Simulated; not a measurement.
# Cl (Cmce): notebook, part 3 of 3

## 5. Relaxation of cell and atoms, PBE, target pressure 10 GPa, at which the enthalpy is minimised

Input file input.yaml:

```yaml
crystal:
  lattice:
    - [3.145, -2.25, 0.0]
    - [3.145, 2.25, 0.0]
    - [0.0, 0.0, 8.21]
  atoms:
    - { symbol: Cl, position: [0.37, 0.63, 0.4] }
    - { symbol: Cl, position: [0.13, 0.87, 0.9] }
    - { symbol: Cl, position: [0.63, 0.37, 0.6] }
    - { symbol: Cl, position: [0.87, 0.13, 0.1] }
hamiltonian:
  xc: pbe
  pseudopotentials: { kind: paw }
kpoints:
  mp_grid: { grid: [7, 7, 4] }
scf:
  occupations: { method: fermi_dirac, width: 0.05 }
output:
  forces: true
  stress: true
  eigenvalues: true
relax:
  f_tol: 0.01
  max_steps: 40
  cell: { stress_tol: 0.05, p_target: 10.0 }
```

Potentials or basis: built-in PAW.

The run is started by

```console
$ dft run input.yaml --threads 2 --pin off --max-ram 5632MiB --backend cpu --events-out ev --progress --plain --runs-dir out
```

Log:

```text
Warning: RAYON_NUM_THREADS=2 ignored (pool sized by the plan → 2); use --threads N
Engine: dft, x86_64-unknown-linux-gnu
Pseudopotentials: kind: paw
Pseudopotential: Cl, paw, valence charge 7, recommended cutoff 420 eV (normal), Cl.paw
Functional definition: PBE
  parameter kappa = 0.804
  parameter beta = 0.06672455060314922
  exchange = pbe_x(kappa = kappa, mu = beta*pi^2/3)
  correlation = pbe_c(beta = beta)
Crystal: 4 atoms, lattice volume = 116.192 Å³
Basis set: ecut = 420 eV, 2299 PW (Γ), exchange–correlation on 54×54×120 points (8 copies of the dense FFT grid, shifted against one another)
Bands: 18, of which v1, the nominal top of the filled ones, is band 14 counted from 1 (13 counted from 0)
Symmetry: 8 space group operations
Space group: Cmce (ITA 64), of the structure as read, at distance tolerance 4.9e-5 Å
k-points: 48 of 196
Non-local potential: Cl, projectors of the file, l = 0: 2, l = 1: 2, l = 2: 2
PAW form: soft (Blöchl's): semilocal exchange-correlation on the pseudo side does not see the compensation charge
PAW one-centre angular grid: Cl, 110 points (default); XC on 64 Gauss nodes
Initial density: superposition of atomic densities (neutral atoms: chi_scale 0, normalization atom), corrected by the library's trained network
Initial wavefunctions: pseudopotential atomic-orbital guess
Functional: x = pbe(κ = 0.804, μ = 0.2195149727645171), c = pbe(β = 0.06672455060314922)
SCF iter   1: F=—  HF=-4317.903142 eV  |F-HF|=—  |Δ(HF+E_count)|=         —  Δρ=1.54e-3  dr2=1.25e-3  ethr=1.77e-3  ⟨swp⟩=6.5  Hψ=4842  notcnv=0
preconditioner: auto → Resta (q_TF=auto, 2.152 Å⁻¹)  ε∞=3.6  [insulator: Δε(μ)=2.480 eV  Ē_g=11.366 eV  σ=0.050 eV  W_gap=1.00  n_scr=22 (ndim 8)  ℏωp=18.2 eV  f_vac=0.021  D(μ)=0.00/eV (n_scr^D=0)  ε∞_Penn≈3.6]
SCF iter   2: F=—  HF=-4317.903855 eV  |F-HF|=—  |Δ(HF+E_count)|=   7.13e-4  Δρ=8.74e-4  dr2=4.51e-4  ethr=4.45e-6  ⟨swp⟩=2.0  Hψ=1763  notcnv=0
SCF iter   3: F=—  HF=-4317.903799 eV  |F-HF|=—  |Δ(HF+E_count)|=   5.57e-5  Δρ=2.27e-4  dr2=6.85e-5  ethr=1.61e-6  ⟨swp⟩=2.0  Hψ=1536  notcnv=0
SCF iter   4: F=—  HF=-4317.903783 eV  |F-HF|=—  |Δ(HF+E_count)|=   1.60e-5  Δρ=9.46e-5  dr2=9.26e-6  ethr=2.45e-7  ⟨swp⟩=2.1  Hψ=1346  notcnv=0
SCF iter   5: F=—  HF=-4317.903781 eV  |F-HF|=—  |Δ(HF+E_count)|=   2.45e-6  Δρ=1.37e-5  dr2=2.75e-7  ethr=3.31e-8  ⟨swp⟩=2.9  Hψ=1615  notcnv=0
SCF iter   6: F=-4317.903781 eV  HF=-4317.903781 eV  |F-HF|=1.32e-8  |Δ(HF+E_count)|=   2.88e-7  Δρ=5.42e-6  dr2=3.39e-8  ethr=3.57e-10  ⟨swp⟩=5.4  Hψ=4006  notcnv=0
SCF 1 converged in 6 iterations: F = -4317.903781 eV  dr2 = 3.39e-8
relax step   1: F+E_penalty+E_count = -4317.90378098 eV  Δ(F+E_penalty+E_count) = +0.000e0 eV  max|allowed force component| = 8.012e-2 eV/Å  Δτ_max = 0.0000 Å  P = +0.658 GPa  Ω = 116.192 Å³  (6 SCF iters, dr2 threshold 1.00e-7 eV, accepted)
Crystal: 4 atoms, lattice volume = 100.235 Å³
Basis set: ecut = 420 eV, 1939 PW (Γ), exchange–correlation on 54×54×120 points (8 copies of the dense FFT grid, shifted against one another)
Initial density: handed on by an earlier stage of this run
Initial wavefunctions: those handed on with the density
iter 1 solved again at ethr=1.79e-4 eV; its pass at ethr=3.10e-3 eV (dr2=5.02e-2 eV) is discarded
SCF iter   1: F=—  HF=-4317.793085 eV  |F-HF|=—  |Δ(HF+E_count)|=         —  Δρ=1.00e-2  dr2=4.99e-2  ethr=1.79e-4  ⟨swp⟩=1.0  Hψ=5475  notcnv=0
preconditioner: auto → Resta (q_TF=auto, 2.206 Å⁻¹)  ε∞=3.8  [insulator: Δε(μ)=2.602 eV  Ē_g=11.655 eV  σ=0.050 eV  W_gap=1.00  n_scr=18 (ndim 8)  ℏωp=19.6 eV  f_vac=0.000  D(μ)=0.00/eV (n_scr^D=0)  ε∞_Penn≈3.8]
[... 119 lines left out ...]
SCF iter   3: F=—  HF=-4317.100355 eV  |F-HF|=—  |Δ(HF+E_count)|=   6.88e-7  Δρ=8.79e-7  dr2=3.12e-10  ethr=4.66e-10  ⟨swp⟩=2.1  Hψ=1432  notcnv=0
iter 4 did not close the SCF: its close was put off for the readings that it lacked (scf_convergence_deferred on its scf_iter line)
SCF iter   4: F=-4317.100355 eV  HF=-4317.100355 eV  |F-HF|=3.27e-11  |Δ(HF+E_count)|=  1.91e-10  Δρ=2.92e-7  dr2=2.25e-11  ethr=1.12e-12  ⟨swp⟩=2.0  Hψ=1525  notcnv=0
iter 5 did not close the SCF: its close was put off for the readings that it lacked (scf_convergence_deferred on its scf_iter line)
SCF iter   5: F=-4317.100355 eV  HF=-4317.100355 eV  |F-HF|=9.09e-13  |Δ(HF+E_count)|=  3.09e-11  Δρ=4.56e-8  dr2=8.81e-13  ethr=1.00e-12  ⟨swp⟩=1.0  Hψ=864  notcnv=0
iter 6 did not close the SCF: its close was put off for the readings that it lacked (scf_convergence_deferred on its scf_iter line)
SCF iter   6: F=-4317.100355 eV  HF=-4317.100355 eV  |F-HF|=9.09e-13  |Δ(HF+E_count)|=  3.64e-12  Δρ=9.13e-9  dr2=6.58e-14  ethr=1.00e-12  ⟨swp⟩=1.0  Hψ=864  notcnv=0
iter 7 did not close the SCF: its close was put off for the readings that it lacked (scf_convergence_deferred on its scf_iter line)
SCF iter   7: F=-4317.100355 eV  HF=-4317.100355 eV  |F-HF|=9.09e-13  |Δ(HF+E_count)|=  1.82e-12  Δρ=1.48e-9  dr2=8.32e-16  ethr=1.00e-12  ⟨swp⟩=1.0  Hψ=864  notcnv=0
SCF iter   8: F=-4317.100355 eV  HF=-4317.100355 eV  |F-HF|=1.82e-12  |Δ(HF+E_count)|=    0.00e0  Δρ=2.31e-10  dr2=2.39e-17  ethr=1.00e-12  ⟨swp⟩=1.0  Hψ=1920  notcnv=0
SCF 11 converged in 8 iterations: F = -4317.100355 eV  dr2 = 2.39e-17
relax step  11: F+E_penalty+E_count = -4317.10035488 eV  Δ(F+E_penalty+E_count) = +3.806e-4 eV  max|allowed force component| = 9.780e-4 eV/Å  Δτ_max = 0.0000 Å  P = +10.008 GPa  Ω = 77.867 Å³  stress off target by 1.32e-2 GPa  SCF on the basis re-selected at this cell (its energy is not comparable with the rows above)  (8 SCF iters)
basis re-selected at this cell: Δ(F+E_penalty+E_count) = +3.806e-4 eV, ΔP = +0.001 GPa vs the last step (what re-selecting the basis moved, of the pressure what is left beyond the Pulay correction that the steps carried, after the strain that the cell walked since its last selection, with what the two solves' SCF thresholds leave and, on support functions, any second-order correction that the steps lacked; it is no measure of the basis error at this ecutwfc). The dense FFT grid was sized anew with the basis: this SCF ran on 24×24×54 points, the steps before it on 27×27×60, so part of this shift can come from that change (see relax.cell in the input reference). This SCF's stress stands 1.32e-2 GPa from its target on what of the cell is left free (relax.cell.stress_tol is 5.00e-2 GPa) and its largest allowed force component is 9.78e-4 eV/Å (relax.f_tol is 1.00e-2 eV/Å): within both
SCF converged after 8 iterations
Free energy (F): -4317.100355 eV
Harris-Foulkes:  -4317.100355 eV  (|F-HF|=1.82e-12)
Internal energy: -4317.100355 eV  (E = F + TS)
E sigma→0 (E₀):  -4317.100355 eV
Fermi energy:    5.685681 eV
--- Per-component energies (eV) ---
  E_band       = -46.087995
  E_kinetic    = 645.267224
  E_local      = -770.902687  (includes V_loc(G=0)·N_el)
  E_nonlocal   = 115.289406
  E_hartree    = 218.701511
  E_xc         = -428.020565
  E_vxc        = -487.582707  (∫ρ·V_xc dr)
  E_paw        = -2635.397307  (= ΣΔE_a)
  E_vpaw       = 14.437380  (= ΣTr[D̂ρ^β])
  E_aug_tail   = 0.000368  (compensation charges beyond the density's cutoff)
  E_ewald      = -1462.038304
  E_smearing   = -0.000000  (= −TS)
  E_closure    = -0.000000  (closes the sum)
  Σ components = -4317.100355   (vs F -4317.100355, Δ=0.00e0)
--- Forces (eV/Å), atoms counted from 1 ---
  atom   1  Cl     0.00000000    -0.00062764     0.00097797
  atom   2  Cl    -0.00000000     0.00062764     0.00097797
  atom   3  Cl    -0.00000000     0.00062764    -0.00097797
  atom   4  Cl     0.00000000    -0.00062764    -0.00097797
  max |Σ_I F_I| component: 5.20e-18 eV/Å
--- Stress (GPa, compression-positive) ---
       10.013157       0.000000      -0.000000
        0.000000      10.004577       0.000000
       -0.000000       0.000000      10.005782
  P = ⅓ Tr σ = 10.0078 GPa (100.078 kbar)
--- Band table (eV; the first three rows and the last of 48) ---
  k-point 0: bands = ["-12.9898", "-12.1614", "-9.5538", "-7.4540", "-1.9438", "0.5336", "2.1966", "2.3843", "2.8433", "3.0256", "3.2137", "3.8750", "4.5920", "4.7206", "6.8070", "7.8335", "12.0596", "12.1367"]
  k-point 1: bands = ["-12.9002", "-12.3323", "-9.2363", "-7.7859", "-1.5753", "0.1077", "2.3233", "2.6867", "2.8679", "2.9965", "3.0659", "3.7051", "4.6136", "4.7042", "6.8770", "7.6127", "12.3984", "12.4398"]
  k-point 2: bands = ["-12.6523", "-12.6523", "-8.5194", "-8.5194", "-0.7464", "-0.7464", "2.6513", "2.6513", "2.9300", "2.9300", "3.2742", "3.2742", "4.6614", "4.6614", "7.1750", "7.1750", "12.7708", "12.7708"]
  k-point 47: bands = ["-11.9214", "-11.9214", "-8.1196", "-8.1196", "-0.9014", "-0.9014", "-0.3298", "-0.3298", "1.5910", "1.5910", "3.1624", "3.1624", "3.2670", "3.2670", "7.0433", "7.0433", "13.4542", "13.4542"]
--- Relaxed structure (10 steps of the walk, 8 accepted, 1 SCFs on fresh bases) ---
  F+E_penalty+E_count = -4317.10035488 eV   max|allowed force component| = 9.780e-4 eV/Å   (the final SCF, on the basis selected at the relaxed cell)
  cell:  # Å, volume = 77.8666 Å³
    - [2.8107140117973244, -1.8162839397105546, 0.0]
    - [2.8107140117973244, 1.8162839397105546, 0.0]
    - [0.0, 0.0, 7.626417677124006]
  atoms:
    - { symbol: Cl, position: [0.354393717377369, 0.6456062826226312, 0.3855009818299364] }
    - { symbol: Cl, position: [0.14560628262263126, 0.854393717377369, 0.8855009818299366] }
    - { symbol: Cl, position: [0.6456062826226312, 0.354393717377369, 0.6144990181700635] }
    - { symbol: Cl, position: [0.854393717377369, 0.14560628262263126, 0.11449901817006361] }
```

Wall time 10 s (2 threads of AMD EPYC 9R45 (Zen 5), shared host); peak memory 0.48 GiB.

Results:

```
Free energy                                            : -4317.1004 eV
Relaxed volume                                         : 19.47 Å³/atom
Relaxed cell                                           : a = 3.346 Å, b = 3.346 Å, c = 7.626 Å, α = 90.00°, β = 90.00°, γ = 65.74°
Space group after relaxing (to 0.05 Å)                 : Cmce (No. 64)
Energy change on relaxing (the enthalpy is what falls) : +200.9 meV/atom
Ionic steps                                            : 9
Pressure after relaxing                                : 10.0 GPa
Band gap on the k mesh                                 : 1.96 eV, indirect (least direct gap 2.09 eV)
```

Step by step:
```
step  energy change (eV)  largest force (eV/Å)  volume (Å³)
   1              0.0000                0.0976       116.19
   2              0.1225                0.3807       100.24
   3              0.4269                0.4291        86.62
   4              0.8591                0.1829        77.32
   5              0.8198                0.1180        77.68
   6              0.7980                0.0289        77.95
   7              0.8045                0.0028        77.84
   8              0.8030                0.0014        77.87
   9              0.8034                0.0012        77.87
```

Final structure:
```xyz
4
Lattice="2.8107 -1.8163 0.0000 2.8107 1.8163 0.0000 0.0000 0.0000 7.6264" Properties=species:S:1:pos:R:3 pbc="T T T"
Cl    2.8107    0.5289    2.9400
Cl    2.8107    1.2874    6.7532
Cl    2.8107   -0.5289    4.6864
Cl    2.8107   -1.2874    0.8732
```

Caveat: the volume moved by over 15 %; odd divisions of the mesh miss points on the zone boundary, where band edges often lie, so the gap on the mesh can be too wide; the plane-wave basis is chosen anew once the cell has moved, so the energies of steps on either side of that aren't comparable. A k mesh can miss the band edges.

## 6. Relaxation of cell and atoms, PBE, target pressure 20 GPa, at which the enthalpy is minimised

Edit input.yaml of step 5 so:

```diff
@@ -24,2 +24,2 @@
   max_steps: 40
-  cell: { stress_tol: 0.05, p_target: 10.0 }
+  cell: { stress_tol: 0.05, p_target: 20.0 }
```

Potentials or basis: built-in PAW.

The run is started by

```console
$ dft run input.yaml --threads 2 --pin off --max-ram 5632MiB --backend cpu --events-out ev --progress --plain --runs-dir out
```

Log:

```text
Warning: RAYON_NUM_THREADS=2 ignored (pool sized by the plan → 2); use --threads N
[... 8 set-up lines as earlier in the session ...]
Crystal: 4 atoms, lattice volume = 116.192 Å³
Basis set: ecut = 420 eV, 2299 PW (Γ), exchange–correlation on 54×54×120 points (8 copies of the dense FFT grid, shifted against one another)
Bands: 18, of which v1, the nominal top of the filled ones, is band 14 counted from 1 (13 counted from 0)
[... 1 set-up line as earlier in the session ...]
[... 202 lines left out ...]
        0.000000      19.998519       0.000000
       -0.000000       0.000000      19.992640
  P = ⅓ Tr σ = 19.9966 GPa (199.966 kbar)
--- Band table (eV; the first three rows and the last of 48) ---
  k-point 0: bands = ["-11.7856", "-10.6583", "-8.4195", "-5.5612", "-0.6211", "2.5030", "4.1913", "4.4510", "4.9878", "5.0911", "5.2700", "5.5877", "6.6415", "6.7157", "8.8248", "9.9325", "13.4625", "14.2418"]
  k-point 1: bands = ["-11.6743", "-10.9201", "-7.9721", "-6.0341", "-0.1036", "2.0233", "4.2864", "4.5648", "5.0157", "5.1154", "5.2417", "5.4725", "6.6548", "6.7070", "8.8631", "9.6791", "13.8598", "14.6236"]
  k-point 2: bands = ["-11.3580", "-11.3580", "-7.0194", "-7.0194", "0.9827", "0.9827", "4.4987", "4.4987", "5.1765", "5.1765", "5.2130", "5.2130", "6.6831", "6.6831", "9.1739", "9.1739", "14.7737", "14.7737"]
  k-point 47: bands = ["-10.1890", "-10.1890", "-6.3537", "-6.3537", "0.6372", "0.6372", "0.7519", "0.7519", "3.3396", "3.3396", "4.5772", "4.5772", "4.8611", "4.8611", "8.9331", "8.9331", "15.0386", "15.0386"]
--- Relaxed structure (11 steps of the walk, 10 accepted, 1 SCFs on fresh bases) ---
  F+E_penalty+E_count = -4316.19366316 eV   max|allowed force component| = 3.438e-4 eV/Å   (the final SCF, on the basis selected at the relaxed cell)
  cell:  # Å, volume = 67.7887 Å³
    - [2.643411695529515, -1.7259930733512534, 0.0]
    - [2.643411695529515, 1.7259930733512534, 0.0]
    - [0.0, 0.0, 7.428881419523989]
  atoms:
    - { symbol: Cl, position: [0.34446207919016547, 0.6555379208098344, 0.38334032592613376] }
    - { symbol: Cl, position: [0.15553792080983436, 0.8444620791901656, 0.883340325926134] }
    - { symbol: Cl, position: [0.6555379208098344, 0.34446207919016547, 0.6166596740738661] }
    - { symbol: Cl, position: [0.8444620791901656, 0.15553792080983436, 0.1166596740738663] }
```

It took 12 s on 2 threads of AMD EPYC 9R45 (Zen 5), shared host; peak memory 0.47 GiB.

Results:

```
Free energy                                            : -4316.1937 eV
Relaxed volume                                         : 16.95 Å³/atom
Relaxed cell                                           : a = 3.157 Å, b = 3.157 Å, c = 7.429 Å, α = 90.00°, β = 90.00°, γ = 66.28°
Space group after relaxing (to 0.05 Å)                 : Cmce (No. 64)
Energy change on relaxing (the enthalpy is what falls) : +427.5 meV/atom
Ionic steps                                            : 11
Pressure after relaxing                                : 20.0 GPa
Band gap on the k mesh                                 : 1.76 eV, indirect (least direct gap 2.11 eV)
```

Step by step:
```tsv
step	energy change (eV)	largest force (eV/Å)	volume (Å³)
1	0.0000	0.0976	116.19
2	0.1358	0.5483	100.13
3	0.4757	0.7600	85.95
4	1.1465	0.6562	74.00
5	1.4809	0.2489	69.97
6	1.6984	0.2052	68.03
7	1.7255	0.0316	67.67
8	1.7123	0.0105	67.77
9	1.7134	0.0034	67.76
10	1.7095	0.0006	67.79
11	1.7101	0.0004	67.79
```

Final structure:
```
CELL_PARAMETERS angstrom
2.64341 -1.72599 0.00000
2.64341 1.72599 0.00000
0.00000 0.00000 7.42888
ATOMIC_POSITIONS crystal
Cl 0.34446 0.65554 0.38334
Cl 0.15554 0.84446 0.88334
Cl 0.65554 0.34446 0.61666
Cl 0.84446 0.15554 0.11666
```

Caveat: the volume moved by over 15 %; odd divisions of the mesh miss points on the zone boundary, where band edges often lie, so the gap on the mesh can be too wide; the plane-wave basis is chosen anew once the cell has moved, so the energies of steps on either side of that aren't comparable. A k mesh can miss the band edges.

## 7. The runs side by side

```tsv
cell	target pressure (GPa)	gap on the mesh (eV)	pressure (GPa)
relaxed	0	2.30	0.0
relaxed to 2 GPa	2	2.16	2.0
relaxed to 5 GPa	5	2.08	5.0
relaxed to 10 GPa	10	1.96	10.0
relaxed to 20 GPa	20	1.76	20.0
```

Alike in all rows: task relaxation of cell and atoms; level PBE; potentials or basis built-in PAW; no spin polarisation; k mesh 7 × 7 × 4; cutoff (eV) 420; smearing fermi-dirac 0.05 eV.

Caveats: odd divisions of the mesh miss points on the zone boundary, where band edges often lie, so the gap on the mesh can be too wide; the plane-wave basis is chosen anew once the cell has moved, so the energies of steps on either side of that aren't comparable; the volume moved by over 15 % (some runs).

Absolute energies hang on the potentials; compare differences alone.
